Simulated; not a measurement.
# Lattice vibrations of W$_{3}$N$_{4}$ at Γ at 8 GPa

These are results of DFT PBE, scalar-relativistic, plane waves, PAW, not measurements. Cutoff 420 eV, 8×8×8 k-points (Γ-centred), Fermi-Dirac smearing of 0.15 eV. No spin polarisation. Phonons by linear response, acoustic sum rule imposed.

The cell, relaxed at 8 GPa:
```
CELL_PARAMETERS angstrom
4.18633 0.00000 0.00000
0.00000 4.18633 0.00000
0.00000 0.00000 4.18633
ATOMIC_POSITIONS crystal
W 0.50000 0.50000 0.00000
W 0.00000 0.50000 0.50000
W 0.50000 0.00000 0.50000
N 0.50000 0.50000 0.50000
N 0.50000 0.00000 0.00000
N 0.00000 0.50000 0.00000
N 0.00000 0.00000 0.50000
```

In a metal, frequencies and elastic constants depend on the k mesh and the smearing, soft modes and shear constants most. Spin–orbit coupling is left out, which can shift energies with elements as heavy as these. Other phases may be more stable at this pressure.

Optical modes at Γ; i marks an imaginary frequency:
```csv
frequency (cm⁻¹),degeneracy
317i,3
100i,3
326,3
418,3
443,3
470,3
```

6 of the 18 optical modes are unstable, so the structure is a saddle point of the energy and would distort without enlarging its cell.

Cost: 1 run of about 1.8 core-minutes, on Intel Xeon 6975P-C (Granite Rapids) (shared hosts).